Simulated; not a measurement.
**CdS: the effect of functional**

CdS:

```
Cd S
1.0
     0.00000    2.77148    2.77148
     2.77148    0.00000    2.77148
     2.77148    2.77148    0.00000
Cd S
1 1
Direct
  0.00000 0.00000 0.00000
  0.50000 0.50000 0.50000
```

Measurements of this composition are mostly on another form, of space group No. 186.

The cell isn't the ideal one: volume scaled by 1.02.

Alike in all runs:

- Program: an electronic-structure code
- Task: single point
- Potentials or basis: all-electron LAPW, scalar-relativistic
- Cutoff: 202 eV (chosen from the basis error)
- Basis error allowed: 0.001 eV/atom
- k mesh: 8 × 8 × 8
- Occupations: fermi-dirac, width 0.05 eV
- Spin: no spin polarisation

| functional | gap on the mesh (eV) | pressure (GPa) |
| --- | --- | --- |
| LDA | none | -7.9 |
| PBEsol | ? | ? |
| r2SCAN | 0.75 | -3.6 |

Q: What does the run with functional PBEsol give?

A: gap on the mesh 0.15 eV; pressure -5.6 GPa.

A k mesh can miss the band edges.

A gap of «none» marks a metal or a gap under the smearing width.

Wall times with 2 atoms in the input: LDA single point, 2.8 s; PBEsol single point, 3.2 s; r2SCAN single point, 4.2 s. They ran on one thread of Intel Xeon 6975P-C (Granite Rapids). Each time covers all that its run computed. The hosts were shared with other jobs. The program was a development build.
